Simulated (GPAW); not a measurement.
Crystal: KFeF3.

```
Fe K F
1.0
     4.11980    0.00000    0.00000
     0.00000    4.11980    0.00000
     0.00000    0.00000    4.11980
Fe K F
1 1 3
Direct
  0.00000 0.00000 0.00000
  0.50000 0.50000 0.50000
  0.00000 0.00000 0.50000
  0.00000 0.50000 0.00000
  0.50000 0.00000 0.00000
```

```yaml
Program: GPAW 26.7.0
Task: relaxation of cell and atoms
Functional: RPBE
Potentials_or_basis: the program's PAW data sets (release 1.2.1) made for this functional
Cutoff: 800 eV
Basis: pw
k_mesh: 5 × 5 × 5
Occupations: fermi-dirac, width 0.05 eV
Spin: collinear spin, ferromagnetic start
Starting_moments: "[3.0, 0.0, 0.0, 0.0, 0.0] μB"
```

At the start: pressure 5.6 GPa; volume 13.98 Å³/atom.

Question: How do energy, volume and symmetry change on relaxing?

Answer: Over 4 steps the energy falls by 26.6 meV/atom and the volume is 15.06 Å³/atom (+7.7 %); space group Pm-3m (No. 221, to 0.05 Å); moment 4.00 μB per cell.

The path:
| step | energy change (eV) | largest force (eV/Å) | pressure (GPa) | volume (Å³) |
| --- | --- | --- | --- | --- |
| 1 | 0.0000 | 0.0000 | 5.58 | 69.92 |
| 2 | -0.0132 | 0.0000 | 5.22 | 70.22 |
| 3 | -0.1286 | 0.0000 | 0.42 | 74.87 |
| 4 | -0.1331 | 0.0000 | 0.04 | 75.32 |

Final structure:
```cif
data_structure
_symmetry_space_group_name_H-M 'P 1'
_symmetry_Int_Tables_number 1
_cell_length_a 4.2232
_cell_length_b 4.2232
_cell_length_c 4.2232
_cell_angle_alpha 90.000
_cell_angle_beta 90.000
_cell_angle_gamma 90.000
_cell_volume 75.32
loop_
_atom_site_label
_atom_site_type_symbol
_atom_site_fract_x
_atom_site_fract_y
_atom_site_fract_z
_atom_site_occupancy
Fe1 Fe 0.00000 0.00000 0.00000 1
K1 K 0.50000 0.50000 0.50000 1
F1 F 0.00000 0.00000 0.50000 1
F2 F 0.00000 0.50000 0.00000 1
F3 F 0.50000 0.00000 0.00000 1
```

Caveat: each step starts from the last one's moments, so a moment once lost doesn't come back; the real-space grid changes only in steps as the cell moves; a cell with one magnetic atom can't hold antiferromagnetic order, which such compounds often take.

Cost: the RPBE cell relaxation behind this (5 atoms in its input) needed 3.3 min (wall time) on one thread of Arm Neoverse V1. The host was shared with other jobs.
